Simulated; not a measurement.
Crystal: TiTeSe.

```
CELL_PARAMETERS angstrom
3.68513 0.00000 0.00000
-1.84256 3.19141 0.00000
0.00000 0.00000 6.63475
ATOMIC_POSITIONS crystal
Te 0.66667 0.33333 0.25167
Se 0.33333 0.66667 0.76962
Ti 0.00000 0.00000 0.97872
```

The cell comes from a database or a generator and needn't be the stable form of this composition.

Base run:

```yaml
Program: an electronic-structure code
Functional: PBEsol
Potentials_or_basis: all-electron LAPW, scalar-relativistic
Cutoff: 248 eV (chosen from the basis error)
Basis_error_allowed: 0.002 eV/atom
k_mesh: 8 × 8 × 4
Occupations: fermi-dirac, width 0.05 eV
Spin: no spin polarisation
```

Its results: pressure -2.7 GPa; largest force 0.104 eV/Å.

The run is repeated on the same cell with these changes: potentials or basis from all-electron LAPW, scalar-relativistic to all-electron LAPW, non-relativistic. What comes out?

Pressure -2.2 GPa; largest force 0.145 eV/Å.

Caveats: this functional lacks dispersion, which binds the layers, so the pressure and a relaxed spacing across them are unreliable; relativity is left out, which matters for the heavier elements (some runs).

Cost: two timed runs behind this (PBEsol band structure; inputs of 3 atoms) took 24 s of wall time each, on 2 threads of Arm Neoverse V1. Launch command: `dft run input.yaml --threads 2 --pin off --max-ram 8192MiB --backend cpu --events-out ev --progress --plain --runs-dir out`. The hosts were shared with other jobs. The program was a development build.
